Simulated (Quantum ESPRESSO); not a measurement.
# TbAs (Fm-3m) in Quantum ESPRESSO: reference runs, part 2 of 2

Quantum ESPRESSO 7.5. The steps go on from the part before.

## (3) Single point, PBE, collinear spin, ferromagnetic start, 23.21 Å³/atom

pw.in

```
&CONTROL
  calculation = 'scf'
  prefix = 'pwscf'
  outdir = './tmp'
  pseudo_dir = './pseudo'
  tprnfor = .true.
  tstress = .true.
  disk_io = 'nowf'
/
&SYSTEM
  ibrav = 0
  nat = 2
  ntyp = 2
  ecutwfc = 55
  ecutrho = 440
  nbnd = 22
  occupations = 'smearing'
  smearing = 'fd'
  degauss = 0.00367493
  nspin = 2
  starting_magnetization(1) = 0.3158
  starting_magnetization(2) = 0
/
&ELECTRONS
  conv_thr = 4d-10
  electron_maxstep = 120
  mixing_beta = 0.3
/
ATOMIC_SPECIES
Tb   158.9254 Tb.paw.z_19.atompaw.wentzcovitch.v1.2.upf
As    74.9216 As.pbe-n-rrkjus_psl.0.2.UPF
CELL_PARAMETERS angstrom
   0.0000000000    2.8525547486    2.8525547486
   2.8525547486    0.0000000000    2.8525547486
   2.8525547486    2.8525547486    0.0000000000
ATOMIC_POSITIONS crystal
Tb     0.5000000000    0.5000000000    0.5000000000
As     0.0000000000    0.0000000000    0.0000000000
K_POINTS automatic
8 8 8 0 0 0
```

Potentials or basis: SSSP 1.3 efficiency PBE.

Command:

```console
$ OMP_NUM_THREADS=1 pw.x -in pw.in > pw.out
```

pw.out:

```text
This program is part of the open-source Quantum ESPRESSO suite
     for quantum simulation of materials; please cite
         "P. Giannozzi et al., J. Phys.:Condens. Matter 21 395502 (2009);
         "P. Giannozzi et al., J. Phys.:Condens. Matter 29 465901 (2017);
         "P. Giannozzi et al., J. Chem. Phys. 152 154105 (2020);
     in publications or presentations arising from this work. More details at

     file Tb.paw.z_19.atompaw.wentzcovitch.v1.2.upf: wavefunction(s)  6S 0P 5D 0D 4F 0F renormalized
     Message from routine setup:
     using ibrav=0 with symmetry is DISCOURAGED, use correct ibrav instead

     G-vector sticks info
     --------------------
     sticks:   dense  smooth     PW     G-vecs:    dense   smooth      PW
     Sum        1765     871    265                48767    17153    2837

     Using Slab Decomposition

     bravais-lattice index     =            0
     lattice parameter (alat)  =       7.6234  a.u.
     unit-cell volume          =     313.2770 (a.u.)^3
     number of atoms/cell      =            2
     number of atomic types    =            2
     number of electrons       =        24.00
     number of Kohn-Sham states=           22
     kinetic-energy cutoff     =      55.0000  Ry
     charge density cutoff     =     440.0000  Ry
     scf convergence threshold =      4.0E-10
     mixing beta               =       0.3000
     number of iterations used =            8  plain     mixing
     Exchange-correlation= PBE
                           (   1   4   3   4   0   0   0)

     celldm(1)=   7.623385  celldm(2)=   0.000000  celldm(3)=   0.000000
     celldm(4)=   0.000000  celldm(5)=   0.000000  celldm(6)=   0.000000

     crystal axes: (cart. coord. in units of alat)
               a(1) = (   0.000000   0.707107   0.707107 )
               a(2) = (   0.707107   0.000000   0.707107 )
               a(3) = (   0.707107   0.707107   0.000000 )

     reciprocal axes: (cart. coord. in units 2 pi/alat)
               b(1) = ( -0.707107  0.707107  0.707107 )
               b(2) = (  0.707107 -0.707107  0.707107 )
               b(3) = (  0.707107  0.707107 -0.707107 )

     PseudoPot. # 1 for Tb read from file:
     Tb.paw.z_19.atompaw.wentzcovitch.v1.2.upf
     Pseudo is Projector augmented-wave + core cor, Zval = 19.0
     Generated using ATOMPAW code
     Shape of augmentation charge: BESSEL
[... 91 lines left out ...]
     Diagonalizing with lowered threshold

     Davidson diagonalization with overlap
     ethr =  7.23E-04,  avg # of iterations =  1.4

     total energy              =    -747.08923696 Ry
     estimated scf accuracy    <       0.17140630 Ry
[... 274 lines left out ...]
     iteration # 29     ecut=    55.00 Ry     beta= 0.30
     Davidson diagonalization with overlap
     ethr =  1.72E-12,  avg # of iterations =  1.8

     Magnetic moment per site  (integrated on atomic sphere of radius R)
     atom   1 (R=0.292)  charge= 16.3914  magn=  5.9188
     atom   2 (R=0.292)  charge=  3.8364  magn= -0.0166

     End of self-consistent calculation

 ------ SPIN UP ------------

          k = 0.0000 0.0000 0.0000 (  2109 PWs)   bands (ev):

   -34.2074 -10.6632 -10.6632 -10.6632   0.6206   7.4309   7.4309   7.4309
     7.6323   7.6323   7.6323   8.4869  12.6789  12.6789  12.6789  13.1612
    13.1612  13.1612  13.9599  13.9599  15.8434  19.9919
[... 153 lines left out ...]
   -34.1915 -10.8630 -10.8107 -10.7252   2.0272   7.5114   7.5206   7.5452
     7.5614   7.5857   7.5868   8.5115   8.5459   9.5864   9.8948  14.8839
    14.8912  16.2452  16.7047  18.1131  20.1956  21.6410

          k =-0.7071 0.1768-0.0000 (  2166 PWs)   bands (ev):

   -34.1903 -10.8775 -10.7780 -10.7632   1.7759   7.4998   7.5026   7.5373
     7.5758   7.5800   7.5824   8.5542   9.2694  10.1448  10.2685  12.9159
    15.6672  16.4112  16.8874  17.0228  18.6197  22.1576

          k =-0.7071 0.3536 0.0000 (  2180 PWs)   bands (ev):

   -34.1903 -10.8279 -10.8279 -10.7691   1.9435   7.5170   7.5261   7.5261
     7.5671   7.5806   7.5806   8.5541   9.4399   9.5168   9.5168  14.8459
    14.8459  15.8526  16.8938  17.0692  21.9144  22.1834

 ------ SPIN DOWN ----------

          k = 0.0000 0.0000 0.0000 (  2109 PWs)   bands (ev):

   -31.5878  -8.7720  -8.7720  -8.7720   0.6947  11.2322  11.2322  11.2322
    11.5985  12.6210  12.6210  12.6210  13.5517  13.5517  13.5517  13.6184
    13.6184  13.6184  14.6650  14.6650  16.0663  20.1812
[... 153 lines left out ...]
   -31.5668  -9.0356  -8.9615  -8.8510   2.1078   8.6278   9.7765  10.0109
    11.7289  12.0609  12.0770  12.1247  12.4831  12.4857  12.6601  15.4383
    15.4424  17.0150  17.3873  18.8959  20.7023  22.0731

          k =-0.7071 0.1768-0.0000 (  2166 PWs)   bands (ev):

   -31.5652  -9.0478  -8.9188  -8.9020   1.8212   9.5185  10.1580  10.2500
    11.7404  11.9512  12.0797  12.1736  12.3926  12.5003  12.7460  13.6087
    16.3982  17.0860  17.6761  17.8137  19.2898  22.4342

          k =-0.7071 0.3536 0.0000 (  2180 PWs)   bands (ev):

   -31.5652  -8.9836  -8.9836  -8.9122   2.0049   9.4411   9.7231   9.7231
    11.7401  12.0556  12.0556  12.1314  12.4801  12.4801  12.6819  15.3733
    15.3733  16.5515  17.6847  17.9848  22.3251  22.8199

     the Fermi energy is    11.8512 ev

!    total energy              =    -747.20496746 Ry
     estimated scf accuracy    <          2.9E-11 Ry
     smearing contrib. (-TS)   =      -0.00130151 Ry
     internal energy E=F+TS    =    -747.20366595 Ry

     The total energy is F=E-TS. E is the sum of the following terms:
     one-electron contribution =    -138.51185385 Ry
     hartree contribution      =      83.68785558 Ry
     xc contribution           =     -35.21120189 Ry
     ewald contribution        =    -183.35856493 Ry
     one-center paw contrib.   =    -473.80990085 Ry

     total magnetization       =     5.99 Bohr mag/cell
     absolute magnetization    =     6.03 Bohr mag/cell

     convergence has been achieved in  29 iterations

     Forces acting on atoms (cartesian axes, Ry/au):

     atom    1 type  1   force =     0.00000000   -0.00000000    0.00000000
     atom    2 type  2   force =     0.00000000   -0.00000000   -0.00000000

     Total force =     0.000000     Total SCF correction =     0.000000

     Computing stress (Cartesian axis) and pressure

          total   stress  (Ry/bohr**3)                   (kbar)     P=       63.30
   0.00043029  -0.00000000  -0.00000000           63.30       -0.00       -0.00
  -0.00000000   0.00043029  -0.00000000           -0.00       63.30       -0.00
  -0.00000000  -0.00000000   0.00043029           -0.00       -0.00       63.30

=------------------------------------------------------------------------------=
   JOB DONE.
=------------------------------------------------------------------------------=
```

Run time: 4.6 min. Hardware: 1 thread of Arm Neoverse V1, shared host; peak memory 0.55 GiB.

What came out:

```yaml
Free_energy: -10166.2415 eV
Pressure: 6.3 GPa
Band_gap_on_the_k_mesh: none (metal or under the smearing width)
Net_moment: 5.99 μB per cell
Absolute_moment: 6.03 μB per cell
Site_moments: Tb +5.92; As -0.02 μB
Valence_electrons_inside_the_program's_atomic_spheres: Tb 16.39; As 3.84
```

Caveat: the magnetic or orbital state may not be the lowest; spin-orbit coupling is left out, which moves the levels of the heavy elements; without U or exact exchange the f levels are misplaced, which can close gaps and shift moments and volumes.

## (4) Single point, PBE, collinear spin, ferromagnetic start, 23.71 Å³/atom

Edit pw.in of step 3 so:

```diff
@@ -32,5 +32,5 @@
 CELL_PARAMETERS angstrom
-   0.0000000000    2.8525547486    2.8525547486
-   2.8525547486    0.0000000000    2.8525547486
-   2.8525547486    2.8525547486    0.0000000000
+   0.0000000000    2.8726438242    2.8726438242
+   2.8726438242    0.0000000000    2.8726438242
+   2.8726438242    2.8726438242    0.0000000000
 ATOMIC_POSITIONS crystal
```

Command:

```console
$ OMP_NUM_THREADS=1 pw.x -in pw.in > pw.out
```

Run time: 5.5 min. Hardware: 1 thread of Arm Neoverse V1, shared host; peak memory 0.56 GiB.

It converged, with:

```
Free energy                                           : -10166.2038 eV
Pressure                                              : 3.9 GPa
Band gap on the k mesh                                : none (metal or under the smearing width)
Net moment                                            : 5.98 μB per cell
Absolute moment                                       : 6.01 μB per cell
Site moments                                          : Tb +5.92; As -0.01 μB
Valence electrons inside the program's atomic spheres : Tb 16.41; As 3.86
```

Caveat: the magnetic or orbital state may not be the lowest; spin-orbit coupling is left out, which moves the levels of the heavy elements; without U or exact exchange the f levels are misplaced, which can close gaps and shift moments and volumes.

## (5) Single point, PBE, collinear spin, ferromagnetic start, 24.20 Å³/atom

Edit pw.in of step 4 so:

```diff
@@ -32,5 +32,5 @@
 CELL_PARAMETERS angstrom
-   0.0000000000    2.8726438242    2.8726438242
-   2.8726438242    0.0000000000    2.8726438242
-   2.8726438242    2.8726438242    0.0000000000
+   0.0000000000    2.8924557870    2.8924557870
+   2.8924557870    0.0000000000    2.8924557870
+   2.8924557870    2.8924557870    0.0000000000
 ATOMIC_POSITIONS crystal
```

Command:

```console
$ OMP_NUM_THREADS=1 pw.x -in pw.in > pw.out
```

It took 4.8 min on 1 thread of Arm Neoverse V1, shared host; peak memory 0.58 GiB.

It converged, with:

```
Free energy                                           : -10166.2980 eV
Pressure                                              : 2.8 GPa
Band gap on the k mesh                                : none (metal or under the smearing width)
Net moment                                            : 5.99 μB per cell
Absolute moment                                       : 6.03 μB per cell
Site moments                                          : Tb +5.91; As -0.02 μB
Valence electrons inside the program's atomic spheres : Tb 16.44; As 3.89
```

Caveat: the magnetic or orbital state may not be the lowest; spin-orbit coupling is left out, which moves the levels of the heavy elements; without U or exact exchange the f levels are misplaced, which can close gaps and shift moments and volumes.
